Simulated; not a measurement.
**Gd2O3 (P-3m1) at 3 levels of theory**

One geometry, relaxed with PBE; plane waves with PAW potentials, scalar-relativistic unless the row names spin-orbit coupling. Gaps are the least over mesh and band path; pressure is positive in compression.

```
Gd O
1.0
     3.74103    0.00000    0.00000
    -1.87052    3.23983    0.00000
     0.00000    0.00000    5.96259
Gd O
2 3
Direct
  0.66667 0.33333 0.75111
  0.33333 0.66667 0.24889
  0.00000 0.00000 0.00000
  0.66667 0.33333 0.35472
  0.33333 0.66667 0.64528
```

| level | cutoff (eV) | k mesh | gap (eV) | pressure (GPa) | largest moment (μB) |
| --- | --- | --- | --- | --- | --- |
| PBE | 420 | 6×6×4 | 2.91 | 0.0 | 6.78 |
| r2SCAN | 500 | 6×6×4 | 4.11 | -2.5 | 6.84 |
| PBE with spin-orbit coupling | 420 | 6×6×4 | 2.83 | -0.1 | 6.60 |

The state reached may not be the lowest one. Spin-orbit coupling matters for the bands of heavy elements and enters only rows that name it.

It was relaxed from a Materials Project cell. The 4f shell has no Hubbard U here.

Timing: 4 of the runs behind this (inputs of 5 atoms) took 28 to 63 s of wall time each, on one thread of AMD EPYC 9R45 (Zen 5). Among them: PBE cell relaxation, 28 s; PBE single point with spin-orbit coupling, 63 s. This isn't a like-for-like benchmark. The hosts were shared with other jobs. The program was a development build.
